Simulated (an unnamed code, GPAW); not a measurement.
This is a calculation of YZn for GPAW 26.7.0 (ASE script). 

The input run.py:

```python
from ase.dft.bandgap import bandgap
from ase.io import read, write
from ase.units import Bohr, GPa
from gpaw import GPAW, PW, setup_paths
from gpaw.elf import elf_from_dft_calculation

setup_paths.insert(0, '.')

atoms = read('POSCAR')

calc = GPAW(mode=PW(600),
            xc='PBEsol',
            kpts={'size': (8, 8, 8), 'gamma': True},
            occupations={'name': 'methfessel-paxton', 'order': 0, 'width': 0.02},
            nbands=22,
            convergence={'density': 1e-05, 'energy': 1e-05},
            maxiter=150,
            txt='gpaw.txt')
atoms.calc = calc
energy = atoms.get_potential_energy()
forces = atoms.get_forces()
stress = atoms.get_stress()
calc.write('gs.gpw')
write('result.traj', atoms)
print(f'Energy: {energy:.6f} eV')
print('Forces (eV/A):')
print(forces.round(4))
print('Stress (GPa):', (stress / GPa).round(3))
print('Fermi level:', round(calc.get_fermi_level(), 4), 'eV')
print(f'Gap: {bandgap(calc)[0]:.4f} eV, direct: {bandgap(calc, direct=True)[0]:.4f} eV')

# fields on the real-space grid
write('density.cube', atoms, data=calc.get_pseudo_density() * Bohr**3)
write('potential.cube', atoms, data=calc.get_electrostatic_potential())
write('elf.cube', atoms, data=elf_from_dft_calculation(calc).data)
```

File POSCAR:

```
YZn
1.0
    3.5600000000      0.0000000000      0.0000000000
    0.0000000000      3.5600000000      0.0000000000
    0.0000000000      0.0000000000      3.5600000000
Y Zn
1 1
Direct
    0.0000000000      0.0000000000      0.0000000000
    0.5000000000      0.5000000000      0.5000000000
```

Potentials or basis: PAW data sets generated in the run's folder for this functional, pw.

Command:

```console
$ gpaw-setup -f PBEsol Y Zn
$ OMP_NUM_THREADS=1 python run.py
```

Question: What does the same run look like in the unnamed code? Potentials or basis there: all-electron LAPW, scalar-relativistic.

Answer: As run (cutoffs and basis follow the program's own potentials, and thresholds, step limits or extra output files can differ):

Contents of input.yaml:

```yaml
crystal:
  lattice:
    - [3.56, 0.0, 0.0]
    - [0.0, 3.56, 0.0]
    - [0.0, 0.0, 3.56]
  atoms:
    - { symbol: "Y", position: [0.0, 0.0, 0.0] }
    - { symbol: Zn, position: [0.5, 0.5, 0.5] }
kpoints:
  mp_grid: { grid: [8, 8, 8] }
scf:
  occupations: { method: gaussian, width: 0.02 }
hamiltonian:
  xc: pbesol
  pseudopotentials: { kind: all_electron, lapw: { basis_error: 0.001 } }
output:
  forces: true
  stress: true
  eigenvalues: true
```

Potentials or basis: all-electron LAPW, scalar-relativistic.

Run with:

```console
$ dft run input.yaml --threads 1 --pin off --max-ram 3072MiB --backend cpu --events-out ev --progress --plain --runs-dir out
```

Both were run:

|  | GPAW | unnamed code |
| --- | --- | --- |
| Pressure | -2.1 GPa | -2.0 GPa |

Where the unnamed code's input types no cutoff or centring, it takes its own default and a Γ-centred mesh.

Pressure is positive in compression.

Wall time of the runs with 2 atoms in the input: PBEsol single point in the unnamed code, 7.4 s on one thread of Arm Neoverse V2. The hosts were shared, and the unnamed code was a development build.
